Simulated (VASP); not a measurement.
# GaAs (Pmm2) in VASP: notebook, part 2 of 2

VASP 6.6.1. The steps go on from the part before.

## Step 3: Single point, PBE

Contents of INCAR:

```
PREC = Accurate ; ENCUT = 450
EDIFF = 1E-7 ; ISMEAR = 0
SIGMA = 0.02 ; LREAL = False
LASPH = True ; NELM = 60
ALGO = Normal ; ISIF = 2
LWAVE = False ; LCHARG = False
GGA = PE
```

Contents of KPOINTS:

```
regular mesh
0
Gamma
  5 3 5
```

Contents of POSCAR:

```
GaAs
1.0
    2.6750630000      0.0000000000      0.0000000000
    0.0000000000      5.2694780000      0.0000000000
    0.0000000000      0.0000000000      2.8221000000
As Ga
1 1
Direct
    0.0000000000      0.0000000000      0.0006130000
    0.0000000000      0.5000000000      0.6493870000
```

Potentials or basis: VASP PAW PBE potentials, release 64 (As_GW, Ga_d_GW).

Launch:

```sh
$ cat potpaw_PBE.64/As_GW/POTCAR potpaw_PBE.64/Ga_d_GW/POTCAR > POTCAR
$ mpirun -np 1 vasp_std > vasp.out
```

OUTCAR:

```text
PREC = Accurate
   ENCUT = 450
   EDIFF = 1E-7
   ISMEAR = 0
   LREAL = False
   LASPH = True
   NELM = 60
   ISIF = 2
   GGA = PE

 ion  position               nearest neighbor table
   1  0.000  0.000  0.001-   2 2.82   2 2.82
   2  0.000  0.500  0.649-   1 2.82   1 2.82

  LATTYP: Found a simple orthorhombic cell.
 ALAT       =     2.6750630000
 B/A-ratio  =     1.0549658083
 C/A-ratio  =     1.9698519250

  Lattice vectors:

[... 467 lines left out ...]

------------------------ aborting loop because EDIFF is reached ----------------------------------------

  FORCE on cell =-STRESS in cart. coord.  units (eV):
  Direction    XX          YY          ZZ          XY          YZ          ZX
  --------------------------------------------------------------------------------------
  -------------------------------------------------------------------------------------
  Total       -2.3749551     -0.3574824      2.1090795      0.0000000      0.0000000      0.0000000
  in kB      -95.6515438    -14.3976367     84.9433755      0.0000000      0.0000000      0.0000000
  external PRESSURE =      -8.3686017 kB  Pullay stress =       0.0000000 kB

 VOLUME and BASIS-vectors are now :
 -----------------------------------------------------------------------------
  energy-cutoff  :      450.00
  volume of cell :       39.78
      direct lattice vectors                 reciprocal lattice vectors
     2.675063000  0.000000000  0.000000000     0.373822972  0.000000000  0.000000000
     0.000000000  5.269478000  0.000000000     0.000000000  0.189772118  0.000000000
     0.000000000  0.000000000  2.822100000     0.000000000  0.000000000  0.354346054

 POSITION                                       TOTAL-FORCE (eV/Angst)
 -----------------------------------------------------------------------------------
      0.00000      0.00000      0.00173         0.000000      0.000000     -0.059131
      0.00000      2.63474      1.83264         0.000000      0.000000      0.059131
 -----------------------------------------------------------------------------------
    total drift:                                0.000000      0.000000      0.000231

  FREE ENERGIE OF THE ION-ELECTRON SYSTEM (eV)
  ---------------------------------------------------
  free  energy   TOTEN  =        -7.2187062284 eV

  energy  without entropy=       -7.2172158034  energy(sigma->0) =       -7.21796102
```

OSZICAR:

```text
N       E                     dE             d eps       ncg     rms          rms(c)
DAV:   1     0.117664552881E+03    0.11766E+03   -0.92172E+03   468   0.168E+03
DAV:   2    -0.993363945889E+00   -0.11866E+03   -0.11614E+03   503   0.352E+02
DAV:   3    -0.707860404124E+01   -0.60852E+01   -0.58963E+01   618   0.778E+01
DAV:   4    -0.724310801861E+01   -0.16450E+00   -0.16412E+00   581   0.137E+01
DAV:   5    -0.724823744166E+01   -0.51294E-02   -0.51293E-02   648   0.218E+00    0.287E+00
DAV:   6    -0.723097710226E+01    0.17260E-01   -0.78437E-02   613   0.509E+00    0.169E+00
DAV:   7    -0.722218018248E+01    0.87969E-02   -0.32686E-02   742   0.231E+00    0.112E+00
DAV:   8    -0.722004750440E+01    0.21327E-02   -0.11910E-02   523   0.113E+00    0.193E-01
DAV:   9    -0.721893263718E+01    0.11149E-02   -0.21524E-03   611   0.497E-01    0.907E-02
DAV:  10    -0.721917581038E+01   -0.24317E-03   -0.11395E-03   663   0.284E-01    0.151E-01
DAV:  11    -0.721896704780E+01    0.20876E-03   -0.11402E-03   637   0.254E-01    0.789E-02
DAV:  12    -0.721870496413E+01    0.26208E-03   -0.21420E-04   593   0.117E-01    0.257E-03
DAV:  13    -0.721870835858E+01   -0.33945E-05   -0.19038E-05   598   0.313E-02    0.917E-03
DAV:  14    -0.721870797746E+01    0.38112E-06   -0.68209E-07   533   0.577E-03    0.801E-03
DAV:  15    -0.721870623737E+01    0.17401E-05   -0.98549E-07   652   0.791E-03    0.112E-03
DAV:  16    -0.721870622844E+01    0.89290E-08   -0.88277E-08   363   0.177E-03
   1 F= -.72187062E+01 E0= -.72179610E+01  d E =-.149043E-02
```

stdout:

```text
POSCAR found type information on POSCAR AsGa
 POSCAR found :  2 types and       2 ions
 scaLAPACK will be used
 LDA part: xc-table for (Slater+PW92), standard interpolation
 POSCAR, INCAR and KPOINTS ok, starting setup
 FFT: planning ... GRIDC
 FFT: planning ... GRID_SOFT
 FFT: planning ... GRID
 WAVECAR not read
 entering main loop
```

It took 26 s on 1 thread of Intel Xeon Platinum 8259CL at 2.50GHz (Skylake/Cascade Lake), shared host; peak memory 0.14 GiB.

Results:

```yaml
Free_energy: -7.2187 eV
Largest_force: 0.059 eV/Å
Band_gap_on_the_k_mesh: none (metal or under the smearing width)
```

Forces on the atoms (eV/Å):
```
As   0.000  0.000 -0.059
Ga   0.000  0.000  0.059
```

Caveat: the k mesh is coarse (spacing up to 0.47 Å⁻¹), so the values aren't converged; the cutoff is under 1.25 times the usual one of these potentials, so pressure, stress and relaxed cells hold a basis-set (Pulay) error.

## Step 4: Single point, PBE

Contents of INCAR:

```
SYSTEM = GaAs
PREC = Accurate
ENCUT = 450
EDIFF = 1E-7
ISMEAR = 0
SIGMA = 0.02
LREAL = .False.
LASPH = .True.
NELM = 100
ALGO = Normal
ISIF = 2
LWAVE = .False.
LCHARG = .False.
GGA = PE
NBANDS = 16
```

Contents of KPOINTS:

```
regular mesh
0
Gamma
  6 3 6
  0 0 0
```

POSCAR is that of step 3.

Launch:

```sh
$ cat potpaw_PBE.64/As_GW/POTCAR potpaw_PBE.64/Ga_d_GW/POTCAR > POTCAR
$ mpirun -np 1 vasp_std > vasp.out
```

Run time: 7.6 s. Hardware: 1 thread of Intel Xeon 6975P-C (Granite Rapids), shared host; peak memory 0.15 GiB.

The run converged. Its results:

| Quantity | Value |
| --- | --- |
| Free energy | -7.5105 eV |
| Largest force | 0.075 eV/Å |
| Band gap on the k mesh | none (metal or under the smearing width) |

Forces in eV/Å, atoms in the order of the input:
```
As   0.000  0.000 -0.075
Ga   0.000  0.000  0.075
```

Levels at points of the mesh, in eV from the Fermi level:
| k point | band 5 | band 6 | band 7 | band 8 | band 9 | band 10 | band 11 | band 12 | band 13 | band 14 |
| --- | --- | --- | --- | --- | --- | --- | --- | --- | --- | --- |
| (0.00, 0.00, 0.00) | -14.79 | -13.92 | -7.85 | -5.66 | 3.59 | 5.37 | 6.81 | 7.56 | 9.74 | 10.94 |
| (0.50, 0.00, 0.00) | -14.82 | -10.42 | -6.26 | -3.24 | -2.57 | -1.79 | 3.37 | 6.03 | 9.93 | 11.22 |
| (0.00, 0.00, 0.50) | -14.83 | -11.06 | -6.93 | -3.31 | -2.32 | -2.19 | 1.03 | 7.37 | 12.21 | 12.98 |
| (0.50, 0.00, 0.50) | -14.66 | -7.47 | -3.77 | -3.63 | -0.02 | 0.51 | 1.21 | 1.53 | 4.26 | 4.57 |

Caveat: the k mesh is coarse (spacing up to 0.40 Å⁻¹), so the values aren't converged; the cutoff is under 1.25 times the usual one of these potentials, so pressure, stress and relaxed cells hold a basis-set (Pulay) error.

## Step 5: Single point, PBE

Contents of INCAR:

```
PREC = Accurate
ENCUT = 450
EDIFF = 1E-6
ISMEAR = 0
SIGMA = 0.02
LREAL = False
LASPH = True
NELM = 60
ALGO = Normal
ISIF = 2
LWAVE = False
LCHARG = False
GGA = PE
NBANDS = 16
```

Contents of KPOINTS:

```
Automatic mesh
0
Gamma
  5 3 5
```

POSCAR is that of step 4.

Launch:

```sh
$ cat potpaw_PBE.64/As_GW/POTCAR potpaw_PBE.64/Ga_d_GW/POTCAR > POTCAR
$ mpirun -np 1 vasp_std > vasp.out
```

Wall time 6.5 s (1 thread of Intel Xeon Platinum 8559C (Emerald Rapids), shared host); peak memory 0.14 GiB.

It converged, with:

| Property | Result |
| --- | --- |
| Free energy | -7.2187 eV |
| Largest force | 0.058 eV/Å |
| Band gap on the k mesh | none (metal or under the smearing width) |

Forces in eV/Å, atoms in the order of the input:
```
As   0.000  0.000 -0.058
Ga   0.000  0.000  0.058
```

Levels at points of the mesh, in eV from the Fermi level:
| k point | band 5 | band 6 | band 7 | band 8 | band 9 | band 10 | band 11 | band 12 | band 13 | band 14 |
| --- | --- | --- | --- | --- | --- | --- | --- | --- | --- | --- |
| (0.00, 0.00, 0.00) | -14.80 | -13.93 | -7.86 | -5.66 | 3.62 | 5.33 | 6.79 | 7.59 | 9.71 | 10.95 |

Caveat: the k mesh is coarse (spacing up to 0.47 Å⁻¹), so the values aren't converged; the cutoff is under 1.25 times the usual one of these potentials, so pressure, stress and relaxed cells hold a basis-set (Pulay) error.

## Step 6: For comparison

An earlier run on the cell as given: functional PBE; potentials or basis VASP PAW PBE potentials, release 64 (As, Ga_d); cutoff 520 eV; k mesh 10 × 5 × 9; occupations fermi-dirac, width 0.05 eV; no spin polarisation.

- Pressure: 0.1 GPa
- Largest force: 0.059 eV/Å
- Band gap on the k mesh: none (metal or under the smearing width)

## Step 7: Summary

| potentials or basis | k mesh | cutoff (eV) | smearing | mesh quality | gap on the mesh (eV) | largest force (eV/Å) |
| --- | --- | --- | --- | --- | --- | --- |
| VASP PAW PBE potentials, release 64 (As_GW, Ga_d_GW) | 4 × 2 × 4 | 450 | gaussian 0.02 eV | coarse | none | 0.15 |
| VASP PAW PBE potentials, release 64 (As_GW, Ga_d_GW) | 5 × 3 × 5 | 450 | gaussian 0.02 eV | coarse | none | 0.06 |
| VASP PAW PBE potentials, release 64 (As_GW, Ga_d_GW) | 6 × 3 × 6 | 450 | gaussian 0.02 eV | coarse | none | 0.07 |
| VASP PAW PBE potentials, release 64 (As, Ga_d) | 10 × 5 × 9 | 520 | fermi-dirac 0.05 eV | not flagged | none | 0.06 |

Alike in all rows: task single point; level PBE; no spin polarisation; cell as given.

Caveats: some runs use coarse meshes; the cutoff is under 1.25 times the usual one of these potentials, so pressure, stress and relaxed cells hold a basis-set (Pulay) error (some runs).

Total energies depend on the potentials used, so only differences within one code and one set of settings carry meaning.
